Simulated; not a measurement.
A crystal relaxed with r2SCAN+rVV10 in a PAW code has space group R-3m:H (No. 166) and a = 3.625 Å, c = 17.537 Å.

```tsv
atom	site	x	y	z
Xx	3a	0.0000	0.0000	0.0000
Cl	6c	0.3333	0.6667	0.9220
```

With r2SCAN the gap is 6.43 eV and direct, at Γ. HSE06 gives a direct gap of 6.97 eV at Γ. Meshes: r2SCAN 8×8×8, HSE06 6×6×6. r2SCAN's ε∞ is 2.8 along x and y, 2.6 along z.

**Question.** Which element is Xx?
A. Ba
B. Cd
C. Ca
D. Mg

**Answer.** D. Xx is Mg: a 3-atom cell of MgCl2 started from a crystallographic database. Around Mg lie 6 Cl at 2.50 Å; around Cl lie 3 Mg at 2.50 Å.

Spin-unpolarised throughout; all numbers are computed.

Timing: 8 timed runs behind this (inputs of 3 atoms) needed 2.1 s to 2.9 min of wall time each (median 20 s), on 2 threads of Arm Neoverse V1. The hosts were shared, so the times are rough. The program was a development build.
